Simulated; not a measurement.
AgI (Iodargyrite):

```
I Ag
1.0
     4.59000    0.00000    0.00000
    -2.29500    3.97506    0.00000
     0.00000    0.00000    7.52000
I Ag
2 2
Direct
  0.33333 0.66667 0.50000
  0.66667 0.33333 0.00000
  0.33333 0.66667 0.13000
  0.66667 0.33333 0.63000
```

Base run:

| Property | Result |
| --- | --- |
| Program | unnamed code |
| Functional | HSE06 |
| Potentials or basis | built-in PAW |
| Cutoff | 420 eV (not typed: the program's choice for these potentials) |
| k mesh | 6 × 6 × 4 |
| Occupations | fermi-dirac, width 0.05 eV |
| Spin | no spin polarisation |

Its results: band gap on the k mesh 2.53 eV, direct; pressure 1.7 GPa; largest force 0.082 eV/Å.

**Question.** The run is repeated on the same cell with these changes: functional from HSE06 to PBE0. What comes out?

**Answer.** Band gap on the k mesh 3.19 eV, direct; pressure 1.6 GPa; largest force 0.083 eV/Å.

Caveats: spin-orbit coupling is left out, which moves the levels of the heavy elements; the PAW data sets come from PBE, with cores solved anew for the run's functional, which leaves a small shift of forces and pressure; the thresholds are loose for stress.

Wall-clock times with 4 atoms in the input: PBE0 band structure, 2.3 min; HSE06 band structure, 2.6 min. They ran on one NVIDIA H100 GPU, with 2 threads of AMD EPYC 7R13 (Zen 3). This isn't a like-for-like benchmark. The hosts were shared, so the times are rough. The program was a development build.
